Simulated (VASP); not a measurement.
**PtSe2: phonons with LDA**

PtSe2, a slab with vacuum:

```
Se Pt
1.0
     3.70977    0.00000    0.00000
    -1.85489    3.21276    0.00000
     0.00000    0.00000   25.59300
Se Pt
4 2
Direct
  0.66667 0.33333 0.35506
  0.33333 0.66667 0.45480
  0.66667 0.33333 0.54520
  0.33333 0.66667 0.64494
  0.00000 0.00000 0.40539
  0.00000 0.00000 0.59461
```

* Program: VASP 6.6.1
* Task: phonons
* Functional: LDA
* Potentials or basis: VASP PAW LDA potentials, release 64 (Se, Pt)
* Cutoff: 600 eV
* k mesh: 9 × 9 × 1
* Occupations: gaussian, width 0.03 eV
* Spin: no spin polarisation
* By perturbation theory: no
* Further INCAR settings: ALGO = Normal; EDIFF = 1e-08; IBRION = 6; POTIM = 0.015; NSW = 1

```yaml
Highest_phonon_frequency_at_Γ_LO-TO_splitting_left_out: 236 cm⁻¹
```

Phonon frequencies in cm⁻¹ (negative: imaginary):
| q point | frequencies |
| --- | --- |
| (0.000, 0.000, 0.000) | 0 0 0 32 32 34 176 176 178 178 205 207 223 223 231 234 236 236 |

Run time: 25 min on 2 MPI ranks on Intel(R) Xeon(R) Platinum 8375C CPU @ 2.90GHz (Ice Lake), with other jobs on the host, peak memory 0.76 GiB a rank.

Spin-orbit coupling is left out, which matters for the levels of Pt.
